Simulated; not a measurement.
Wanted: the native input for a run.

```yaml
Task: relaxation of cell and atoms
Functional: PBEsol
Potentials_or_basis: built-in PAW
Cutoff: "420 eV (not typed: the program's choice for these potentials)"
k_mesh: 7 × 7 × 7
Occupations: fermi-dirac, width 0.05 eV
Spin: collinear spin, ferromagnetic start
Starting_moments: "[7.0, 0.0, 0.0, 0.0, 0.0, 0.0, 0.0] μB"
```

Crystal: EuAg4Sb2.

```
CELL_PARAMETERS angstrom
2.36195 1.36367 8.22967
-2.36195 1.36367 8.22967
0.00000 -2.72734 8.22967
ATOMIC_POSITIONS crystal
Eu 0.00000 0.00000 0.00000
Sb 0.74366 0.74366 0.74366
Sb 0.25634 0.25634 0.25634
Ag 0.56589 0.56589 0.56589
Ag 0.43411 0.43411 0.43411
Ag 0.85804 0.85804 0.85804
Ag 0.14196 0.14196 0.14196
```

One way to write it, as run:

input.yaml

```yaml
crystal:
  lattice:
    - [2.36195, 1.3636724683, 8.2296666667]
    - [-2.36195, 1.3636724683, 8.2296666667]
    - [0.0, -2.7273449366, 8.2296666667]
  atoms:
    - { symbol: Eu, position: [0.0, 0.0, 0.0], spin: 7.0 }
    - { symbol: Sb, position: [0.74366, 0.74366, 0.74366] }
    - { symbol: Sb, position: [0.25634, 0.25634, 0.25634] }
    - { symbol: Ag, position: [0.56589, 0.56589, 0.56589] }
    - { symbol: Ag, position: [0.43411, 0.43411, 0.43411] }
    - { symbol: Ag, position: [0.85804, 0.85804, 0.85804] }
    - { symbol: Ag, position: [0.14196, 0.14196, 0.14196] }
hamiltonian:
  xc: pbesol
  pseudopotentials: { kind: paw }
magnetization:
  spin_polarized: true
kpoints:
  mp_grid: { grid: [7, 7, 7] }
scf:
  occupations: { method: fermi_dirac, width: 0.05 }
output:
  forces: true
  stress: true
  eigenvalues: true
relax:
  f_tol: 0.01
  max_steps: 40
  cell: { stress_tol: 0.05 }
```

Potentials or basis: built-in PAW.

Launch:

```sh
$ dft run input.yaml --threads 4 --pin off --max-ram 11264MiB --backend cpu --events-out ev --progress --plain --runs-dir out
```

Results of the run:

- Relaxed volume: 21.45 Å³/atom
- Relaxed cell: a = 8.468 Å, b = 8.468 Å, c = 8.468 Å, α = 31.85°, β = 31.85°, γ = 31.85°
- Space group after relaxing (to 0.05 Å): R-3m (No. 166)
- Energy gained by relaxing: 16.0 meV/atom
- Ionic steps: 6
- Pressure after relaxing: 0.0 GPa
- Largest force after relaxing: 0.005 eV/Å
- Band gap on the k mesh: none (metal or under the smearing width)
- Net moment: 6.83 μB per cell
- Absolute moment: 7.03 μB per cell
- Site moments: Eu +6.73; Sb -0.02; Ag -0.01, -0.00 μB

Caveat: the plane-wave basis is chosen anew once the cell has moved, so the energies of steps on either side of that aren't comparable; spin-orbit coupling is left out, which moves the levels of the heavy elements; a cell with one magnetic atom can't hold antiferromagnetic order, which such compounds often take; without U or exact exchange the f levels are misplaced, which can close gaps and shift moments and volumes; the PAW data sets come from PBE, with cores solved anew for the run's functional, which leaves a small shift of forces and pressure.

Wall time 3 min on 4 threads of Arm Neoverse V2 (shared host), peak memory 1.1 GiB.
